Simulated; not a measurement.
Theory: DFT PBE, scalar-relativistic, plane waves, PAW. All cells share a 420 eV cutoff and Γ-centred k meshes spaced at most about 0.3 Å⁻¹ (2π included). No spin polarisation.

These are static total energies at zero pressure.

Compare these two cells of Ge3N4, each relaxed at this level.

A.

Space group Fd-3m:1 (No. 227). a = 8.314 Å, b = 8.314 Å, c = 8.314 Å, α = 90.00°, β = 90.00°, γ = 90.00°
| atom | site | symmetry | x | y | z |
| --- | --- | --- | --- | --- | --- |
| Ge | 16c | .-3m | 0.1250 | 0.1250 | 0.1250 |
| Ge | 8b | -43m | 0.0000 | 0.0000 | 0.5000 |
| N | 32e | .3m | 0.3832 | 0.8832 | 0.3832 |

B.

Space group I-43d (No. 220). a = 6.880 Å, b = 6.880 Å, c = 6.880 Å, α = 90.00°, β = 90.00°, γ = 90.00°
| atom | site | symmetry | x | y | z |
| --- | --- | --- | --- | --- | --- |
| Ge | 12b | -4.. | 0.3750 | 0.5000 | 0.7500 |
| N | 16c | .3. | 0.2772 | 0.2772 | 0.2772 |

Task: Which is lower in energy, and by how much?

Result: B is lower, by 39 meV/atom. A has space group Fd-3m (No. 227), 10.3 Å³/atom and a gap of 1.88 eV on its mesh; B has space group I-43d (No. 220), 11.6 Å³/atom and a gap of 1.56 eV. Counting N atoms around Ge (those within 1.25 times the shortest such distance or 1.15 times the sum of covalent radii; a slash parts the counts of unlike sites), A has Ge 4/6 and B has Ge 4. The lower one is the more open, so pressure narrows the difference. Even the lower one lies +0.06 eV/atom against the reference forms of the elements (uncorrected), a margin that errors in the energy of the gaseous reference can exceed. In A, around Ge on a site of symmetry -3m lie 6 N at 2.01 Å; Ge on a site of symmetry -43m has 4 N at 1.92 Å; around N lie 4 Ge at 1.92–2.01 Å. In B, Ge has 4 N at 1.87 Å; around N lie 3 Ge at 1.87 Å. Origin: A and B, each reached from a cell as deposited in COD. The lowest form computed isn't among them: it has space group P31c (No. 159), 12.8 Å³/atom, is reached from a Materials Project cell and lies 64 meV/atom below the best shown.

Kohn–Sham gaps at this level usually fall short of measured ones. Some types were kept out of the candidates beforehand, so the set may lack a known form.
